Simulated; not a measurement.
# HfBe2 under changes of volume

One of the cells (13.072 Å³/atom); the others are scaled copies at fixed shape and fractional positions:

```xyz
3
Lattice="3.7795 0.0000 0.0000 -1.8898 3.2731 0.0000 0.0000 0.0000 3.1700" Properties=species:S:1:pos:R:3 pbc="T T T"
Hf    0.0000    0.0000    0.0000
Be    1.8898    1.0910    1.5850
Be    0.0000    2.1821    1.5850
```

The cell comes from a database or a generator and needn't be the stable form of this composition.

| Quantity | Value |
| --- | --- |
| Program | unnamed code |
| Functional | PBEsol |
| Potentials or basis | all-electron LAPW, scalar-relativistic |
| Cutoff | 208 eV (chosen from the basis error) |
| Basis error allowed | 0.001 eV/atom |
| k mesh | 8 × 8 × 8 |
| Occupations | fermi-dirac, width 0.05 eV |
| Spin | no spin polarisation |

| volume (Å³/atom) | energy over the lowest point (meV/atom) | pressure (GPa) |
| --- | --- | --- |
| 12.287 | 10.04 | 6.2 |
| 12.549 | ? | ? |
| 12.810 | 0.00 | 0.2 |
| 13.072 | 1.80 | -2.4 |
| 13.333 | 7.64 | -4.7 |
| 13.595 | 17.12 | -6.8 |
| 13.856 | 29.91 | -8.8 |

Question: What does the run at 12.549 Å³/atom give?

Answer: Energy over the lowest point 2.61 meV/atom; pressure 3.0 GPa.

Worked out: A Birch-Murnaghan fit of order 3 (a polynomial in V^(-2/3)) to the other rows has its minimum at 12.83 Å³/atom with B0 = V·E''(V) = 132 GPa and B' = 3.6 at fixed shape and positions, which overstates the stiffness. It gives 2.59 meV/atom at 12.549 Å³/atom, against the run's 2.61, and -dE/dV = 3.0 GPa, against 3.0.

Energies are extrapolated to zero smearing.

Timing: 7 timed runs behind this (PBEsol single point; inputs of 3 atoms) took 5.9 to 7.5 s of wall time each (median 6.7 s), on 2 threads of AMD EPYC 7R43 (Zen 3). Launch command: `dft run input.yaml --threads 2 --pin off --max-ram 8192MiB --backend cpu --events-out ev --progress --plain --runs-dir out`. The hosts were shared, and the program was a development build.
